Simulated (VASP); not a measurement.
# SiO2 (Quartz) (P3_121) in VASP: further runs, part 2 of 3

VASP 6.6.1. The steps go on from the part before.

## Step 3: Relaxation of shape and atoms at fixed volume, PBEsol (a relaxed cell with its volume scaled by 0.94)

File INCAR:

```
SYSTEM = SiO2
PREC     = Accurate       ! precision mode
ENCUT    = 600            ! plane-wave cutoff, eV
EDIFF    = 1E-7           ! SCF threshold, eV
ISMEAR   = 0              ! smearing method
SIGMA    = 0.03           ! smearing width, eV
LREAL    = .False.        ! projectors in reciprocal space
LASPH    = .True.         ! aspherical terms in the spheres
NELM     = 80             ! most SCF steps
ALGO     = Fast           ! electronic algorithm
ISIF     = 4              ! what is computed and relaxed
LWAVE    = .False.        ! write WAVECAR
LCHARG   = .False.        ! write CHGCAR
GGA      = PS             ! functional
IBRION   = 2              ! ionic algorithm
NSW      = 40             ! ionic steps
EDIFFG   = -0.01          ! ionic threshold
KPAR     = 4
```

File KPOINTS:

```
Automatic mesh
0
Gamma
  6 6 5
  0 0 0
```

File POSCAR:

```
SiO2                                    
1.0
    4.8482583830      0.0000000000      0.0000000000
   -2.4241291915      4.1987149237      0.0000000000
   -0.0000000000      0.0000000000      5.3332459242
  Si              O             
     3     6
Direct
     0.5301790380990701    1.0000000000000000    0.3333333332999970
     0.0000000000000000    0.5301790380990701    0.6666666667000030
     0.4698209619009299    0.4698209619009299    0.0000000000000000
     0.1450507519331771    0.4127928090358781    0.8814986889813832
     0.5872071909641220    0.7322579428972990    0.2148320222813802
     0.2677420571027010    0.8549492480668229    0.5481653556813861
     0.4127928090358781    0.1450507519331771    0.1185013110186168
     0.7322579428972990    0.5872071909641220    0.7851679777186198
     0.8549492480668229    0.2677420571027010    0.4518346443186139
```

Potentials or basis: VASP PAW PBE potentials, release 64 (Si, O).

The run is started by

```console
> cat potpaw_PBE.64/Si/POTCAR potpaw_PBE.64/O/POTCAR > POTCAR
> mpirun -np 4 vasp_std > vasp.out
```

OUTCAR:

```text
SYSTEM = SiO2
   PREC = Accurate
   ENCUT = 600
   EDIFF = 1E-7
   ISMEAR = 0
   LREAL = .False.
   LASPH = .True.
   NELM = 80
   ISIF = 4
   GGA = PS
   IBRION = 2
   NSW = 40
   EDIFFG = -0.01

 ion  position               nearest neighbor table
   1  0.530  0.000  0.333-   5 1.59   9 1.59   7 1.59   6 1.59   3 3.02   3 3.02   2 3.02   2 3.02

   2  0.000  0.530  0.667-   6 1.59   8 1.59   4 1.59   9 1.59   3 3.02   3 3.02   1 3.02   1 3.02

   3  0.470  0.470  0.000-   7 1.59   4 1.59   5 1.59   8 1.59   1 3.02   1 3.02   2 3.02   2 3.02

   4  0.145  0.413  0.881-   3 1.59   2 1.59
   5  0.587  0.732  0.215-   1 1.59   3 1.59
   6  0.268  0.855  0.548-   2 1.59   1 1.59
   7  0.413  0.145  0.119-   3 1.59   1 1.59
   8  0.732  0.587  0.785-   2 1.59   3 1.59
   9  0.855  0.268  0.452-   1 1.59   2 1.59

  LATTYP: Found a hexagonal cell.
 ALAT       =     4.8482583830
 C/A-ratio  =     1.1000333528

  Lattice vectors:

 A1 = (   4.8482583830,   0.0000000000,   0.0000000000)
 A2 = (  -2.4241291915,   4.1987149237,   0.0000000000)
 A3 = (   0.0000000000,   0.0000000000,   5.3332459242)

Analysis of symmetry for initial positions (statically):
=====================================================================
 Subroutine PRICEL returns:
 Original cell was already a primitive cell.

 Routine SETGRP: Setting up the symmetry group for a
 hexagonal supercell.

 Subroutine GETGRP returns: Found  6 space group operations
 (whereof  2 operations were pure point group operations)
 out of a pool of 24 trial point group operations.

The static configuration has the point symmetry C_2 .
 The point group associated with its full space group is D_3 .

Analysis of symmetry for dynamics (positions and initial velocities):
=====================================================================
[... 161 lines left out ...]
  volume of cell :      108.57
 maximum number of plane-waves:      3645
 NGX is ok and might be reduce to    40
   NGX = 19   NGY = 19   NGZ = 21

--------------------------------------- Ionic step        1  -------------------------------------------

 number of electron      48.0000004 magnetization

 Free energy of the ion-electron system (eV)
  ---------------------------------------------------
  ext. energy  EPLUGINS =         0.00000000
  ---------------------------------------------------
  free energy    TOTEN  =       -73.73988916 eV

  energy without entropy =      -73.73988916  energy(sigma->0) =      -73.73988916

------------------------ aborting loop because EDIFF is reached ----------------------------------------

  FORCE on cell =-STRESS in cart. coord.  units (eV):
  Direction    XX          YY          ZZ          XY          YZ          ZX
  --------------------------------------------------------------------------------------
  -------------------------------------------------------------------------------------
  Total        8.9256791      8.9256791      9.0895294      0.0000000      0.0000000      0.0000000
  in kB      131.7219332    131.7219332    134.1399765      0.0000000      0.0000000      0.0000000
  external PRESSURE =     132.5279477 kB  Pullay stress =       0.0000000 kB
[... 110 lines left out ...]
  FREE ENERGIE OF THE ION-ELECTRON SYSTEM (eV)
  ---------------------------------------------------
  free  energy   TOTEN  =       -73.8992203545 eV

  energy  without entropy=      -73.8992203545  energy(sigma->0) =      -73.89922035

[... ionic steps 4 to 11 ...]

--------------------------------------- Ionic step       12  -------------------------------------------

 number of electron      48.0000001 magnetization

------------------------ aborting loop because EDIFF is reached ----------------------------------------
[... 81 lines left out ...]
--------------------------------------- Ionic step       14  -------------------------------------------

 number of electron      48.0000001 magnetization

 Free energy of the ion-electron system (eV)
  ---------------------------------------------------
  ext. energy  EPLUGINS =         0.00000000
  ---------------------------------------------------
  free energy    TOTEN  =       -73.96621934 eV

  energy without entropy =      -73.96621934  energy(sigma->0) =      -73.96621934

 E-fermi :   1.5415     XC(G=0):  -9.7196

 val. band max:        1.3557234597   @ k =   0.3333   0.3333   0.0000
 cond. band min:       7.2241304148   @ k =   0.0000   0.0000   0.0000
 fundamental gap:      5.8684069551
 Fermi energy:         1.5414771283

 k-point     1 :       0.0000    0.0000    0.0000
  band No.  band energies     occupation
      1     -17.9947      2.00000
      2     -16.4135      2.00000
      3     -16.4135      2.00000
      4     -15.7371      2.00000
      5     -15.7371      2.00000
      6     -15.6974      2.00000
[... 757 lines left out ...]
     28      11.0574      0.00000
     29      11.4403      0.00000

 [... further k-points ...]
[... 5 lines left out ...]
  --------------------------------------------------------------------------------------
  -------------------------------------------------------------------------------------
  Total        1.5348746      1.5348746      1.4622898     -0.0000000      0.0000000      0.0000000
  in kB       22.6511218     22.6511218     21.5799421     -0.0000000      0.0000000      0.0000000
  external PRESSURE =      22.2940619 kB  Pullay stress =       0.0000000 kB
[... 24 lines left out ...]
  FREE ENERGIE OF THE ION-ELECTRON SYSTEM (eV)
  ---------------------------------------------------
  free  energy   TOTEN  =       -73.9662193442 eV

  energy  without entropy=      -73.9662193442  energy(sigma->0) =      -73.96621934

 reached required accuracy - stopping structural energy minimisation
```

OSZICAR:

```text
N       E                     dE             d eps       ncg     rms          rms(c)
DAV:   1     0.332029256635E+03    0.33203E+03   -0.28044E+04  1566   0.173E+03
DAV:   2    -0.619382358650E+02   -0.39397E+03   -0.38563E+03  2095   0.362E+02
[... 150 lines left out ...]
  13 F= -.73966210E+02 E0= -.73966210E+02  d E =-.318833E-03
       N       E                     dE             d eps       ncg     rms          rms(c)
DAV:   1    -0.739662251869E+02   -0.14799E-04   -0.68956E-03  1766   0.602E-01    0.336E-02
RMM:   2    -0.739662233451E+02    0.18418E-05   -0.94393E-05  1566   0.683E-02    0.164E-02
RMM:   3    -0.739662194013E+02    0.39438E-05   -0.14266E-05  1578   0.256E-02    0.517E-03
RMM:   4    -0.739662192740E+02    0.12732E-06   -0.42071E-06  1585   0.128E-02    0.187E-03
RMM:   5    -0.739662193442E+02   -0.70198E-07   -0.73251E-07  1276   0.464E-03
  14 F= -.73966219E+02 E0= -.73966219E+02  d E =-.327774E-03
```

CONTCAR:

```text
SiO2
   1.00000000000000
     4.8353792821313677   -0.0000000000000000    0.0000000000000000
    -2.4176896410656838    4.1875612951139614   -0.0000000000000000
    -0.0000000000000000    0.0000000000000000    5.3616941113311301
  Si              O
     3     6
Direct
     0.5397662421151402    0.0000000000000000    0.3333333332999970
     0.0000000000000102    0.5397662421151611    0.6666666667000030
     0.4602337578848494    0.4602337578848392    0.0000000000000000
     0.1237622585715137    0.4075502166687707    0.8941817612275225
     0.5924497833311876    0.7162120419027084    0.2275150945275194
     0.2837879580972986    0.8762377414285211    0.5608484279275254
     0.4075502166687774    0.1237622585714789    0.1058182387724776
     0.7162120419027429    0.5924497833312293    0.7724849054724805
     0.8762377414284795    0.2837879580972918    0.4391515720724746

  0.00000000E+00  0.00000000E+00  0.00000000E+00
  0.00000000E+00  0.00000000E+00  0.00000000E+00
  0.00000000E+00  0.00000000E+00  0.00000000E+00
  0.00000000E+00  0.00000000E+00  0.00000000E+00
  0.00000000E+00  0.00000000E+00  0.00000000E+00
  0.00000000E+00  0.00000000E+00  0.00000000E+00
  0.00000000E+00  0.00000000E+00  0.00000000E+00
  0.00000000E+00  0.00000000E+00  0.00000000E+00
  0.00000000E+00  0.00000000E+00  0.00000000E+00
```

Wall time 2.7 min (4 MPI ranks of Intel Xeon 6975P-C (Granite Rapids), shared host); peak memory 0.31 GiB.

What came out:

* Free energy: -73.9662 eV
* Energy gained by relaxing: 25.1 meV/atom
* Ionic steps: 14
* Pressure after relaxing: 2.2 GPa
* Largest force after relaxing: 0.009 eV/Å
* Band gap on the k mesh: 5.87 eV, indirect (least direct gap 6.11 eV)

Forces on the atoms (eV/Å):
```
Si   0.009  0.000  0.000
Si  -0.004  0.008  0.000
Si  -0.004 -0.008  0.000
O    0.002  0.001 -0.007
O   -0.002  0.002 -0.007
O   -0.001 -0.002 -0.007
O   -0.001  0.002  0.007
O    0.002 -0.001  0.007
O   -0.002 -0.002  0.007
```

Step by step:
| step | energy change (eV) | largest force (eV/Å) | pressure (GPa) |
| --- | --- | --- | --- |
| 1 | 0.0000 | 0.7405 | 13.25 |
| 2 | -0.1199 | 0.3924 | 9.22 |
| 3 | -0.1593 | 0.2591 | 5.17 |
| 4 | -0.1877 | 0.2415 | 4.30 |
| 5 | -0.2184 | 0.2912 | 1.77 |
| 6 | -0.1899 | 0.7738 | 1.39 |
| 7 | -0.2221 | 0.1013 | 1.63 |
| 8 | -0.2244 | 0.0574 | 1.90 |
| 9 | -0.2258 | 0.0334 | 2.31 |
| 10 | -0.2259 | 0.0728 | 2.29 |
| 11 | -0.2260 | 0.0456 | 2.29 |
| 12 | -0.2262 | 0.0282 | 2.27 |
| 13 | -0.2263 | 0.0137 | 2.22 |
| 14 | -0.2263 | 0.0089 | 2.23 |

Final structure:
```
Si O
1.0
     4.83538    0.00000    0.00000
    -2.41769    4.18756    0.00000
     0.00000    0.00000    5.36169
Si O
3 6
Direct
  0.53977 0.00000 0.33333
  0.00000 0.53977 0.66667
  0.46023 0.46023 0.00000
  0.12376 0.40755 0.89418
  0.59245 0.71621 0.22751
  0.28379 0.87624 0.56085
  0.40755 0.12376 0.10582
  0.71621 0.59245 0.77248
  0.87624 0.28379 0.43915
```

Caveat: the PAW data sets were made with another functional, which shifts forces and pressure a little; an odd mesh through Γ misses points on the zone boundary, where band edges often lie.

## Step 4: Relaxation of shape and atoms at fixed volume, PBEsol (a relaxed cell with its volume scaled by 0.96)

INCAR is that of step 3.

KPOINTS is that of step 3.

POSCAR: that of step 3 with these lines changed.

```diff
@@ -2,5 +2,5 @@
 1.0
-    4.8482583830      0.0000000000      0.0000000000
-   -2.4241291915      4.1987149237      0.0000000000
-   -0.0000000000      0.0000000000      5.3332459242
+    4.8824021726      0.0000000000      0.0000000000
+   -2.4412010863      4.2282843129      0.0000000000
+   -0.0000000000      0.0000000000      5.3708052316
   Si              O
```

The run is started by

```console
> cat potpaw_PBE.64/Si/POTCAR potpaw_PBE.64/O/POTCAR > POTCAR
> mpirun -np 4 vasp_std > vasp.out
```

Run time: 2.6 min. Hardware: 4 MPI ranks of Intel Xeon 6975P-C (Granite Rapids), shared host; peak memory 0.3 GiB.

The run converged. Its results:

```yaml
Free_energy: -73.9991 eV
Energy_gained_by_relaxing: 10.8 meV/atom
Ionic_steps: 13
Pressure_after_relaxing: 1.4 GPa
Largest_force_after_relaxing: 0.005 eV/Å
Band_gap_on_the_k_mesh: 5.81 eV, indirect (least direct gap 6.08 eV)
```

Forces on the atoms (eV/Å):
```
Si   0.005  0.000  0.000
Si  -0.003  0.005  0.000
Si  -0.003 -0.005  0.000
O    0.001  0.000 -0.004
O   -0.001  0.001 -0.004
O    0.000 -0.001 -0.004
O    0.000  0.001  0.004
O    0.001  0.000  0.004
O   -0.001 -0.001  0.004
```

Step by step:
```csv
step,energy change (eV),largest force (eV/Å),pressure (GPa)
1,0.0000,0.4742,8.37
2,-0.0496,0.2569,5.99
3,-0.0674,0.1662,3.43
4,-0.0794,0.1523,2.89
5,-0.0940,0.1900,1.26
6,-0.0765,0.5996,0.95
7,-0.0954,0.0701,1.17
8,-0.0968,0.0336,1.28
9,-0.0973,0.0146,1.39
10,-0.0973,0.0534,1.39
11,-0.0973,0.0248,1.39
12,-0.0974,0.0159,1.38
13,-0.0975,0.0052,1.37
```

Final structure:
```yaml
crystal:
  lattice:
    - [4.87510, 0.00000, 0.00000]
    - [-2.43755, 4.22196, 0.00000]
    - [0.00000, 0.00000, 5.38690]
  atoms:
    - { symbol: Si, position: [0.53674, 0.00000, 0.33333] }
    - { symbol: Si, position: [0.00000, 0.53674, 0.66667] }
    - { symbol: Si, position: [0.46326, 0.46326, 0.00000] }
    - { symbol: O, position: [0.13060, 0.40943, 0.89039] }
    - { symbol: O, position: [0.59057, 0.72117, 0.22373] }
    - { symbol: O, position: [0.27883, 0.86940, 0.55706] }
    - { symbol: O, position: [0.40943, 0.13060, 0.10961] }
    - { symbol: O, position: [0.72117, 0.59057, 0.77627] }
    - { symbol: O, position: [0.86940, 0.27883, 0.44294] }
```

Levels at points of the mesh, in eV from the valence-band top:
```tsv
k point	band 22	band 23	band 24	band 25	band 26	band 27
(0.00, 0.00, 0.00)	-0.89	-0.27	-0.27	5.81	9.09	9.09
(0.50, 0.00, 0.00)	-0.69	-0.28	-0.05	8.12	8.88	9.40
```

Caveat: the PAW data sets were made with another functional, which shifts forces and pressure a little; an odd mesh through Γ misses points on the zone boundary, where band edges often lie.

(Part 2 of 3 ends here.)
